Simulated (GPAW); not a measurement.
TaO2:

```xyz
6
Lattice="5.0071 0.0000 0.0000 0.0000 5.0071 0.0000 0.0000 0.0000 2.8761" Properties=species:S:1:pos:R:3 pbc="T T T"
Ta    2.5036    2.5036    0.0000
Ta    0.0000    0.0000    1.4381
O     3.9320    3.9320    0.0000
O     1.0752    1.0752    0.0000
O     1.4284    3.5787    1.4381
O     3.5787    1.4284    1.4381
```

The cell comes from a database or a generator and needn't be the stable form of this composition.

Base run:

```yaml
Program: GPAW 26.7.0
Functional: PBEsol
Potentials_or_basis: PAW data sets generated in the run's folder for this functional
Cutoff: 600 eV
Basis: pw
k_mesh: 5 × 5 × 7
Occupations: fermi-dirac, width 0.05 eV
Spin: no spin polarisation
```

Its results: band gap on the k mesh none (metal or under the smearing width); pressure -12.9 GPa; largest force 0.042 eV/Å.

Question: The run is repeated on the same cell with these changes: functional from PBEsol to LDA; potentials or basis from PAW data sets generated in the run's folder for this functional to the program's PAW data sets (release 1.2.1) made for this functional. What comes out?

Answer: Band gap on the k mesh none (metal or under the smearing width); pressure -20.2 GPa; largest force 0.105 eV/Å.

Caveats: the cutoff is short for stress and forces, so pressures can be off by a GPa or more; so large a pressure means that the cell lies far from this level's equilibrium, or that cutoff or potentials fall short (some runs).

Not every run made on this cell is shown here.

Wall times with 6 atoms in the input: LDA single point, 89 s; PBEsol single point, 99 s. They ran on one thread of Arm Neoverse V1. The times give a sense of scale, and aren't a controlled comparison. The hosts were shared with other jobs, which can slow a run.
